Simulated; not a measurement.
# KRb2InF6: the band gap up the ladder of functionals

One table from this session's results is given with a row withheld; the runs are named, their logs left out.

The runs shown are made with an electronic-structure code. PAW datasets, plane waves. The values are computed, spin-unpolarised, and not measurements.

### Starting point

The cell was relaxed beforehand with r2SCAN.

Space group Fm-3m (No. 225), cubic; conventional cell a = 9.121 Å, 18.97 Å³ an atom. Near K stand 6 F at 2.49 Å; near Rb stand 12 F at 3.23 Å; near In stand 6 F at 2.07 Å; near F stand 1 In at 2.07 Å and 1 K at 2.49 Å.

Structure file:

Space group Fm-3m (No. 225). a = 9.121 Å, b = 9.121 Å, c = 9.121 Å, α = 90.00°, β = 90.00°, γ = 90.00°
| atom | site | symmetry | x | y | z |
| --- | --- | --- | --- | --- | --- |
| K | 4b | m-3m | 0.5000 | 0.0000 | 0.0000 |
| Rb | 8c | -43m | 0.2500 | 0.7500 | 0.7500 |
| In | 4a | m-3m | 0.0000 | 0.0000 | 0.0000 |
| F | 24e | 4m.m | 0.5000 | 0.0000 | 0.7271 |

Set-up of the first run:

input.yaml

```yaml
crystal:
  lattice:
    - [0.0, 4.5605309802, 4.5605309802]
    - [4.5605309802, 0.0, 4.5605309802]
    - [4.5605309802, 4.5605309802, 0.0]
  atoms:
    - { symbol: K, position: [0.5, 0.5, 0.5] }
    - { symbol: Rb, position: [0.25, 0.25, 0.25] }
    - { symbol: Rb, position: [0.75, 0.75, 0.75] }
    - { symbol: In, position: [0.0, 0.0, 0.0] }
    - { symbol: F, position: [0.2270720198, 0.2270720198, 0.7729279802] }
    - { symbol: F, position: [0.7729279802, 0.7729279802, 0.2270720198] }
    - { symbol: F, position: [0.7729279802, 0.2270720198, 0.2270720198] }
    - { symbol: F, position: [0.2270720198, 0.7729279802, 0.7729279802] }
    - { symbol: F, position: [0.2270720198, 0.7729279802, 0.2270720198] }
    - { symbol: F, position: [0.7729279802, 0.2270720198, 0.7729279802] }
kpoints:
  mp_grid: { grid: [6, 6, 6] }
  band_path:
    path:
      - [[0.0, 0.0, 0.0], [0.5, -2.884841672252e-35, 0.5], [0.625, 0.25, 0.625]]
      - [[0.375, 0.375, 0.75], [0.0, 0.0, 0.0], [0.5, 0.5, 0.5], [0.5, 0.25, 0.75], [0.5, -2.884841672252e-35, 0.5]]
    npoints: 10
hamiltonian:
  xc: pbe
scf:
  occupations: { method: fermi_dirac, width: 0.02 }
  n_extra_bands: 6
output:
  forces: true
  stress: true
  eigenvalues: true
```

Launch:

```sh
$ dft run input.yaml --threads 2 --pin off --max-ram 20275MiB --backend cpu --events-out ev --progress --plain --runs-dir out
```

Steps of the session up to this table: Band structure with PBE; Single point with r2SCAN; HSE06 at the same geometry; Single point with PBE+SOC; PBE0 at the same geometry.

One of the session's tables, all rows but one given; the rest of the session is left out.

```
  level  gap (eV)
    PBE      5.54
 r2SCAN         ?
  HSE06      7.52
PBE+SOC      5.53
   PBE0      8.29
```

Estimate the missing values for r2SCAN.

**Answer.** gap (eV): 6.27. In the column «gap (eV)» it lies between PBE (5.54) and HSE06 (7.52).

Meshes: PBE 6×6×6, r2SCAN 6×6×6, HSE06 4×4×4, PBE+SOC 6×6×6, PBE0 4×4×4

In words: PBE+SOC gives the least gap, 5.53 eV, and PBE0 the largest, 8.29 eV. Against HSE06, PBE is short by 1.98 eV, at 74 % of it, and r2SCAN 83 %. PBE0 lies 0.77 eV above HSE06, which differs from it by screening the long-range exchange.

Limits of these values: Warnings in the runs' records: stress scf threshold loose, stress exchange threshold loose.

Timing: 5 timed runs behind this (inputs of 10 atoms) took 7.1 to 58 s of wall time each (median 9 s), on 2 threads of AMD EPYC 7R13 (Zen 3), plus one NVIDIA H100 GPU for 3 of the runs. Among them: PBE band structure, 7.1 s on 2 threads; r2SCAN single point, 8.7 s on 2 threads; PBE0 single point, 45 s on one NVIDIA H100 GPU, with 2 threads; HSE06 single point, 58 s on one NVIDIA H100 GPU, with 2 threads. The times give a sense of scale, and aren't a controlled comparison. The hosts were shared, so the times are rough. The program was a development build.
